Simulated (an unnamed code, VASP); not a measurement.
# HBr in VASP and in the unnamed code

File INCAR:

```
PREC = Accurate ; ENCUT = 520
EDIFF = 1E-7 ; ISMEAR = -1
SIGMA = 0.05 ; LREAL = False
LASPH = True ; NELM = 100
ALGO = Normal ; ISIF = 2
LWAVE = False ; LCHARG = False
GGA = PE ; NBANDS = 11
```

Contents of KPOINTS:

```
regular mesh
0
Gamma
  8 8 8
```

File POSCAR:

```
HBr
1.0
    0.0000000000      2.7624328266      2.9696152886
    2.7208004170      0.0000000000      2.9696152886
    2.7208004170      2.7624328266      0.0000000000
Br H
1 1
Direct
    0.5000000000      0.5000000000      0.5000000000
    0.0000000000      0.0000000000      0.0000000000
```

Contents of input.yaml:

```yaml
crystal:
  lattice:
    - [0.0, 2.7624328266, 2.9696152886]
    - [2.720800417, 0.0, 2.9696152886]
    - [2.720800417, 2.7624328266, 0.0]
  atoms:
    - { symbol: Br, position: [0.5, 0.5, 0.5] }
    - { symbol: H, position: [0.0, 0.0, 0.0] }
hamiltonian:
  xc: pbe
  pseudopotentials: { kind: paw }
kpoints:
  mp_grid: { grid: [8, 8, 8] }
scf:
  occupations: { method: fermi_dirac, width: 0.05 }
output:
  forces: true
  stress: true
  eigenvalues: true
```

Change from the starting cell: volume scaled by 0.94.

Alike in both runs: task single point; functional PBE; k mesh 8 × 8 × 8; occupations fermi-dirac, width 0.05 eV; no spin polarisation.

|  | VASP | unnamed code |
| --- | --- | --- |
| version | VASP 6.6.1 | unnamed code |
| potentials or method | VASP PAW PBE potentials, release 64 (Br, H) | unnamed-code PAW |
| plane-wave cutoff (eV) | 520 | 420 |
| valence electrons in the cell | 8 | 8 |

The unnamed code gave:

| Property | Result |
| --- | --- |
| gap on the k mesh at the Fermi level (eV) | none |
| pressure (GPa) | -7.1 |
| largest component of the traceless stress (GPa) | 3.45 |

**Question.** Estimate VASP's values.

**Answer.** gap on the k mesh at the Fermi level (eV): none; pressure (GPa): -7.2; largest component of the traceless stress (GPa): 3.45.

A gap of «none» marks a metal or a gap that the smearing closes.

How long it took:

|  | VASP | unnamed code |
| --- | --- | --- |
| wall time | not given | 0.91 s |
| run on | 1 core | 2 threads |
| processor | Intel Xeon Platinum 8488C (Sapphire Rapids) | Arm Neoverse V2 |
| launch command | `mpirun -np 1 vasp_std > vasp.out` | `dft run input.yaml --threads 2 --pin off --max-ram 5120MiB --backend cpu --events-out ev --progress --plain --runs-dir out` |

Each run was timed once on a host shared with other jobs, which can slow it. A time includes anything else that the run computed. The unnamed code was a development build. These times show the scale of the cost.
